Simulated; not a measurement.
## Calculated with an electronic-structure code: CdBiClO$_{2}$, single run

Input:

```yaml
crystal:
  lattice:
    - [7.568721, 0.0, 0.0]
    - [0.0, 4.129291, 0.0]
    - [-1.208015, 0.0, 5.922211]
  atoms:
    - { symbol: O, position: [0.864, 0.25, 0.513] }
    - { symbol: O, position: [0.136, 0.75, 0.487] }
    - { symbol: O, position: [0.4, 0.25, 0.555] }
    - { symbol: O, position: [0.6, 0.75, 0.445] }
    - { symbol: Cl, position: [0.8182, 0.75, 0.036] }
    - { symbol: Cl, position: [0.1818, 0.25, 0.964] }
    - { symbol: Cd, position: [0.9092, 0.75, 0.6637] }
    - { symbol: Cd, position: [0.0908, 0.25, 0.3363] }
    - { symbol: Bi, position: [0.5954, 0.25, 0.3101] }
    - { symbol: Bi, position: [0.4046, 0.75, 0.6899] }
  symmetry: { tolerance: 0.0003 }
kpoints:
  mp_grid: { grid: [3, 4, 3], shift: [0.5, 0.5, 0.5] }
magnetization:
  spin_polarized: false
scf:
  occupations: { method: fermi_dirac }
hamiltonian:
  pseudopotentials: { kind: paw }
  xc: pbe
basis:
  ecutwfc: "36.7 Ry"
output:
  forces: true
  stress: true
  eigenvalues: true
accuracy: high
```

Launch command:

```bash
dft run input.yaml --threads 1 --pin off --max-ram 2560MiB --backend cpu --events-out ev --progress --plain --runs-dir out
```

Origin of the cell: a database entry, scaled a little.

The smearing width isn't typed, so it takes its default of 0.1 eV.

Output (shortened):

```
Pseudopotentials: kind: paw
Pseudopotential: O, paw, valence charge 6, recommended cutoff 420 eV (normal), O.paw
Pseudopotential: Cl, paw, valence charge 7, recommended cutoff 420 eV (normal), Cl.paw
Pseudopotential: Cd, paw, valence charge 20, recommended cutoff 420 eV (normal), Cd.paw
Pseudopotential: Bi, paw, valence charge 15, recommended cutoff 420 eV (normal), Bi.paw
Functional definition: PBE
  exchange = pbe_x(kappa = kappa, mu = beta*pi^2/3)
  correlation = pbe_c(beta = beta)
Crystal: 10 atoms, lattice volume = 185.090 Å³
Basis set: ecut = 499.328938 eV, 4727 PW (Γ), exchange–correlation on 128×72×108 points (8 copies of the dense FFT grid, shifted against one another)
Bands: 65, of which v1, the nominal top of the filled ones, is band 54 counted from 1 (53 counted from 0)
Symmetry: 4 space group operations
[… 10 lines left out …]
Initial density: superposition of atomic densities (neutral atoms: chi_scale 0, normalization atom), corrected by the library's trained network
Functional: x = pbe(κ = 0.804, μ = 0.219515), c = pbe(β = 0.066725)
SCF iter   1: F=—  HF=-45732.476088 eV  Δρ=2.06e-3  dr2=6.34e-3
SCF iter   2: F=—  HF=-45732.478941 eV  Δρ=1.06e-3  dr2=1.16e-3
SCF iter   3: F=—  HF=-45732.479292 eV  Δρ=5.10e-4  dr2=3.81e-4
SCF iter   4: F=—  HF=-45732.479470 eV  Δρ=1.44e-4  dr2=3.91e-5
SCF iter   5: F=—  HF=-45732.479340 eV  Δρ=7.17e-5  dr2=9.77e-6
SCF iter   6: F=—  HF=-45732.479343 eV  Δρ=3.07e-5  dr2=1.76e-6
SCF iter   7: F=—  HF=-45732.479344 eV  Δρ=8.01e-6  dr2=1.46e-7
SCF iter   8: F=-45732.479345 eV  HF=-45732.479345 eV  Δρ=2.08e-6  dr2=1.12e-8
SCF iter   9: F=—  HF=-45732.479345 eV  Δρ=8.47e-7  dr2=1.19e-9
SCF iter  10: F=—  HF=-45732.479345 eV  Δρ=2.50e-7  dr2=1.22e-10
SCF iter  11: F=-45732.479345 eV  HF=-45732.479345 eV  Δρ=1.09e-7  dr2=2.10e-11
SCF 1 converged in 11 iterations: F = -45732.479345 eV  dr2 = 2.10e-11
SCF converged after 11 iterations
Free energy (F): -45732.479345 eV
Harris-Foulkes:  -45732.479345 eV  (|F-HF|=7.28e-12)
Internal energy: -45732.479345 eV  (E = F + TS)
E sigma→0 (E₀):  -45732.479345 eV
Entropy (-TS):   -0.000000 eV (-0.000 meV/atom)
Fermi energy:    9.341155 eV
--- Per-component energies (eV) ---
  E_band       = -1162.997946
  E_kinetic    = 2638.024427
  E_local      = -13737.872719  (includes V_loc(G=0)·N_el)
  E_nonlocal   = 1450.497310
  E_hartree    = 5818.853123
  E_xc         = -1165.839075
  E_vxc        = -1352.766120  (∫ρ·V_xc dr)
  E_paw        = -31449.565340  (= ΣΔE_a)
  E_vpaw       = -1798.590852  (= ΣTr[D̂ρ^β])
  E_aug_tail   = 0.003652  (compensation charges beyond the density's cutoff)
  E_ewald      = -9286.580722
  E_smearing   = -0.000000  (= −TS)
  Σ components = -45732.479345   (vs F -45732.479345, Δ=0.00e0)
--- Forces (eV/Å), atoms counted from 1 ---
  atom   1  O     -0.956885     0.000000    -0.155636
  atom   2  O      0.956885    -0.000000     0.155636
  atom   3  O      0.757507     0.000000    -0.727385
  atom   4  O     -0.757507    -0.000000     0.727385
  atom   5  Cl    -0.368259    -0.000000     0.161900
  atom   6  Cl     0.368259     0.000000    -0.161900
  atom   7  Cd    -0.049776    -0.000000     0.170226
  atom   8  Cd     0.049776     0.000000    -0.170226
  atom   9  Bi     0.398383     0.000000    -0.441717
  atom  10  Bi    -0.398383    -0.000000     0.441717
  max |Σ_I F_I| component: 1.11e-16 eV/Å
--- Stress (GPa, compression-positive) ---
        3.273601       0.000000      -0.914991
        0.000000       6.848601      -0.000000
       -0.914992      -0.000000       4.623722
  P = ⅓ Tr σ = 4.9153 GPa (49.153 kbar)
```

Caveats: no spin-orbit coupling, though heavy elements are present.

The run took 23 s on 1 thread of Arm Neoverse N1, with other jobs on the host, peak memory 0.55 GiB, from the program's own first density.
